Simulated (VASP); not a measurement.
# Mg₂Ge: molecular dynamics with a thermostat, by thermostat

Mg₂Ge, Fm-3m (no. 225), 12 atoms in the cell. PBE, molecular dynamics; PAW potentials Ge, Mg (PBE set).

| Thermostat | Mean temperature (K) | Rise of the mean potential energy above the start (meV/atom) | Electronic steps per ionic step after the first |
|---|---|---|---|
| none (NVE) | 248 | 29.9 | 4.0 |
| velocity scaling every step | 500 | 63.7 | 4.0 |
| Nose-Hoover, SMASS 1 | 444 | 54.3 | 4.0 |
| Nose-Hoover, SMASS 5 | 544 | 68.3 | 4.0 |
| Andersen, probability 0.2 | 429 | 73.1 | 4.3 |
| Andersen, probability 0.5 | 386 | 72.8 | 4.7 |
| Langevin, friction 1/ps | 384 | 47.0 | 4.0 |
| Langevin, friction 50/ps | 491 | 60.2 | 4.0 |
| Nose-Hoover chain of 3, period 40 steps | 491 | 60.8 | 4.0 |
| Nose-Hoover chain of 3, period 20 steps | 468 | 55.3 | 4.0 |
| CSVR, period 20 steps | 529 | 64.1 | 4.0 |

Limits: 800 fs of 12 atoms are too short for converged averages; rows 5, 6: redrawing many velocities at each step lowers the printed temperature under the true one.

## Input of the first row

INCAR:
```
SYSTEM = Mg2Ge
GGA = PE
PREC = Normal
ENCUT = 200
EDIFF = 1E-5
NELMIN = 4
NELM = 60
ALGO = Fast
LREAL = Auto
LASPH = .TRUE.
ISMEAR = -1
SIGMA = 0.05
ISYM = 0
LWAVE = .FALSE.
LCHARG = .FALSE.
IBRION = 0
NSW = 400
POTIM = 2.0
TEBEG = 500
TEEND = 500
ISIF = 2
RANDOM_SEED = 615142 0 0
MDALGO = 1
ANDERSEN_PROB = 0.0
KPAR = 4
```

KPOINTS:
```
k-points
0
Monkhorst-Pack
  2 2 2
```

POSCAR:
```
Mg2Ge
1.0
    6.3780000000      0.0000000000      0.0000000000
    0.0000000000      6.3780000000      0.0000000000
    0.0000000000      0.0000000000      6.3780000000
Ge Mg
4 8
Direct
    0.0000000000      0.0000000000      0.0000000000
    0.0000000000      0.5000000000      0.5000000000
    0.5000000000      0.0000000000      0.5000000000
    0.5000000000      0.5000000000      0.0000000000
    0.2500000000      0.2500000000      0.7500000000
    0.2500000000      0.7500000000      0.7500000000
    0.2500000000      0.7500000000      0.2500000000
    0.2500000000      0.2500000000      0.2500000000
    0.7500000000      0.2500000000      0.2500000000
    0.7500000000      0.7500000000      0.2500000000
    0.7500000000      0.7500000000      0.7500000000
    0.7500000000      0.2500000000      0.7500000000
```

Commands:
```
cat potpaw_PBE.64/Ge/POTCAR potpaw_PBE.64/Mg/POTCAR > POTCAR
mpirun -np 4 vasp_std > vasp.out
```

Changes of the last row against the first:
```
- MDALGO = 1
- ANDERSEN_PROB = 0.0
+ MDALGO = 5
+ CSVR_PERIOD = 20
```

VASP 6.6.1 took 983 s on 4 cores (Intel Xeon Platinum 8259CL @ 2.50GHz (Skylake/Cascade Lake)), a shared host.
